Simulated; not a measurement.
A plane-wave DFT run (scalar-relativistic PAW potentials unless the input names others): input and command.

```yaml
crystal:
  lattice:
    - [3.4062740794, 0.0, 0.0]
    - [-1.7031370397, 2.9499198851, 0.0]
    - [0.0, 0.0, 5.085921368]
  atoms:
    - { symbol: Hf, position: [0.3333333333, 0.6666666667, 0.25] }
    - { symbol: Hf, position: [0.6666666667, 0.3333333333, 0.75] }
basis:
  ecutwfc: "40 Ry/bohr"
kpoints:
  mp_grid: { grid: [15, 15, 8] }
hamiltonian:
  xc: pbe
scf:
  occupations: { method: gaussian, width: 0.1 }
  max_iter: 80
output:
  forces: true
  eigenvalues: true
  stress: true
```

```bash
dft run input.yaml --threads 1 --pin off --max-ram 1331MiB --backend cpu --events-out ev --progress --plain --runs-dir out
```

Problem. Will this input run?

Solution. The program refuses it, because of a cutoff in the wrong unit (basis.ecutwfc: 420 → "40 Ry/bohr"). With the sound run's settings it is accepted.

Abridged log:
```
Error: YAML parse error: error: line 10 column 12: unknown unit factor `Ry/bohr`
  --> <input>:10:12
   |
 8 |     - { symbol: Hf, position: [0.6666666667, 0.3333333333, 0.75] }
 9 | basis:
10 |   ecutwfc: "40 Ry/bohr"
   |            ^ unknown unit factor `Ry/bohr`
11 | kpoints:
12 |   mp_grid: { grid: [15, 15, 8] }
   |
```